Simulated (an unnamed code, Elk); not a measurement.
**Ca: eigenvalues along the path**

```
CELL_PARAMETERS angstrom
-2.24000 2.24000 2.24000
2.24000 -2.24000 2.24000
2.24000 2.24000 -2.24000
ATOMIC_POSITIONS crystal
Ca 0.00000 0.00000 0.00000
```

Structure: COD 9011034, as refined from experiment and not relaxed. It was measured hot, at 740 K.

Method: Elk 11.2.3 with local patches, DFT, PBE, all-electron APW+lo, Dirac cores, scalar-relativistic bands with second-variational spin-orbit coupling.

Settings: a Γ-centred 9×9×9 k mesh, Fermi–Dirac smearing of 0.0816 eV, R·Kmax = 8 on the mean sphere radius, lmax = 10, no spin polarisation; local orbitals for empty d or f shells were added to the species files; the unnamed code's LAPW agrees with Elk's plain run of this crystal in finding no gap (where the two part, Elk's levels and gaps are left out); second-variational spin–orbit splittings of p shells run somewhat low.

Path points, in fractions of the reciprocal vectors: Γ (0.000, 0.000, 0.000), H (0.500, -0.500, 0.500), N (0.000, 0.000, 0.500), P (0.250, 0.250, 0.250). Levels in eV from the Fermi level, one of each degenerate spinor pair; bands 9 to 29, counted from the lowest band of the run. The gap is zero.

```
# k(1/Å) point b9 b11 b13 b15 b17 b19 b21 b23 b25 b27 b29
0.000 Γ -3.95 2.19 2.19 2.21 3.18 3.18 9.88 9.88 9.88 12.67 12.77
0.280 - -3.61 2.11 2.12 2.34 2.79 3.31 9.40 10.06 10.07 10.19 11.72
0.561 - -2.65 1.89 2.02 2.03 2.74 3.46 8.09 8.76 8.79 8.99 12.59
0.841 - -1.28 0.97 2.19 2.20 3.11 3.27 6.89 6.93 7.46 8.88 12.84
1.122 - -0.14 0.34 2.77 2.79 3.03 3.74 5.20 5.22 7.55 8.91 9.80
1.402 H 0.12 0.12 3.64 3.69 3.69 3.92 3.92 3.94 6.95 8.92 8.92
1.650 - 0.07 0.18 2.55 2.80 3.69 3.96 4.54 4.92 7.81 9.13 9.22
1.898 - -0.04 -0.01 2.00 2.08 3.64 4.03 4.80 6.08 8.09 10.23 10.99
2.146 - -0.62 -0.06 1.49 2.64 3.51 4.10 4.94 7.18 7.57 12.00 12.11
2.394 N -0.87 -0.07 1.31 3.08 3.44 4.13 4.99 7.17 7.75 11.36 11.64
2.642 - -1.81 0.68 1.42 3.10 3.36 3.69 5.63 7.58 8.45 11.21 11.49
2.890 - -2.93 1.51 1.71 2.95 3.01 3.25 7.38 8.62 9.95 10.76 11.25
3.138 - -3.69 2.05 2.08 2.40 3.04 3.19 9.33 9.72 10.17 11.42 11.55
3.386 Γ -3.95 2.19 2.19 2.21 3.18 3.18 9.88 9.88 9.88 12.67 12.77
3.690 - -3.56 1.96 1.96 2.53 3.11 3.12 9.28 9.29 10.23 10.25 12.15
3.993 - -2.44 1.31 1.31 3.22 3.23 3.40 7.05 7.65 7.66 11.29 14.13
4.297 - -0.88 0.70 0.70 3.40 3.41 4.42 4.52 6.36 6.38 13.04 14.76
4.601 P 0.32 0.34 0.34 3.31 3.48 3.48 5.56 5.56 5.56 15.49 15.49
4.904 - 0.18 0.19 0.36 3.37 3.38 3.93 5.15 5.15 7.28 12.70 12.71
5.208 - 0.16 0.17 0.74 3.13 3.15 4.45 4.99 5.00 9.70 10.45 10.46
5.511 - 0.14 0.15 2.02 3.20 3.22 4.57 4.58 4.61 8.42 9.23 9.24
5.815 H 0.12 0.12 3.64 3.69 3.69 3.92 3.92 3.94 6.95 8.92 8.92
7.030 P 0.32 0.34 0.34 3.31 3.48 3.48 5.56 5.56 5.56 15.49 15.49
7.263 - -0.07 0.08 0.72 3.35 3.47 3.91 4.82 5.89 6.37 13.22 14.68
7.497 - -0.65 -0.04 1.13 3.16 3.45 4.31 4.72 6.89 6.98 11.78 12.89
7.731 N -0.87 -0.07 1.31 3.08 3.44 4.13 4.99 7.17 7.75 11.36 11.64
```

Wall times: unnamed code, 3.6 s on one thread (processor not recorded). Time covers all that its run computed. The unnamed code was a development build.
